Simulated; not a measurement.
A run of the program is set up as follows.

File input.yaml:

```yaml
crystal:
  lattice:
    - [3.49446173, 0.0, 0.0]
    - [0.0, 3.49446173, 0.0]
    - [0.0, 0.0, 6.11629389]
  atoms:
    - { symbol: Pt, position: [0.0, 0.5, 0.0] }
    - { symbol: Pt, position: [0.5, 0.0, 0.5] }
    - { symbol: S, position: [0.0, 0.0, 0.25] }
    - { symbol: S, position: [0.0, 0.0, 0.75] }
hamiltonian:
  xc: rpbe
  pseudopotentials: { kind: paw }
  dispersion: d4
kpoints:
  mp_grid: { grid: [8, 8, 5] }
scf:
  occupations: { method: fermi_dirac, width: 0.05 }
output:
  forces: true
  stress: true
  eigenvalues: true
relax:
  f_tol: 0.01
  max_steps: 40
  cell: { stress_tol: 0.05 }
```

Potentials or basis: built-in PAW.

Run with:

```bash
$ dft run input.yaml --threads 2 --pin off --max-ram 5632MiB --backend cpu --events-out ev --progress --plain --runs-dir out
```

Q: Predict the band gap on the k mesh.

A: 0.52 eV, direct.

Q: Predict the relaxed cell.

A: a = 3.439 Å, b = 3.439 Å, c = 6.144 Å, α = 90.00°, β = 90.00°, γ = 90.00°.

Q: Estimate the space group after relaxing (to 0.05 Å).

A: P4_2/mmc (No. 131).

Q: Predict the relaxed volume.

A: 18.16 Å³/atom.

The path:
| step | energy change (eV) | largest force (eV/Å) | volume (Å³) |
| --- | --- | --- | --- |
| 1 | 0.0000 | 0.0000 | 74.69 |
| 2 | -0.0236 | 0.0000 | 72.42 |
| 3 | -0.0240 | 0.0000 | 72.66 |
| 4 | -0.0234 | 0.0000 | 72.66 |

Caveat: odd divisions of the mesh miss points on the zone boundary, where band edges often lie, so the gap on the mesh can be too wide; the plane-wave basis is chosen anew once the cell has moved, so the energies of steps on either side of that aren't comparable; spin-orbit coupling is left out, which moves the levels of the heavy elements; the PAW data sets come from PBE, with cores solved anew for the run's functional, which leaves a small shift of forces and pressure. A k mesh can miss the band edges.
